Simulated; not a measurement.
**CSO: the effect of functional**

The system is CSO.

```
CELL_PARAMETERS angstrom
3.29399 1.90179 2.02352
-3.29399 1.90179 2.02352
0.00000 -3.80357 2.02352
ATOMIC_POSITIONS crystal
S 0.54100 0.54100 0.54100
O 0.99149 0.99149 0.99149
C 0.79770 0.79770 0.79770
```

The cell comes from a database or a generator and needn't be the stable form of this composition.

Alike in all runs:

| Quantity | Value |
| --- | --- |
| Program | unnamed code |
| Task | band structure |
| Potentials or basis | all-electron LAPW, scalar-relativistic |
| Basis error allowed | 0.002 eV/atom |
| k mesh | 7 × 7 × 7 |
| Occupations | fermi-dirac, width 0.05 eV |
| Spin | no spin polarisation |

```csv
functional,cutoff,gap on the mesh (eV),pressure (GPa),largest force (eV/Å)
LDA,791 eV (chosen from the basis error),4.78,-2.3,1.36
PBEsol,788 eV (chosen from the basis error),?,?,?
r2SCAN,787 eV (chosen from the basis error),5.37,-1.8,1.62
```

Question: What does the run with functional PBEsol give?

Answer: gap on the mesh 4.91 eV; pressure -0.7 GPa; largest force 0.99 eV/Å.

Caveats: forces of over 1 eV/Å show positions far from the minimum, so gaps and moduli don't describe the material at rest (some runs).

A k mesh can miss the band edges.

Wall time of the runs with 3 atoms in the input: PBEsol band structure, 69 s; LDA band structure, 71 s; r2SCAN band structure, 74 s. They ran on 2 threads of Arm Neoverse V2. The times give a sense of scale, and aren't a controlled comparison. The hosts were shared, so the times are rough. The program was a development build.
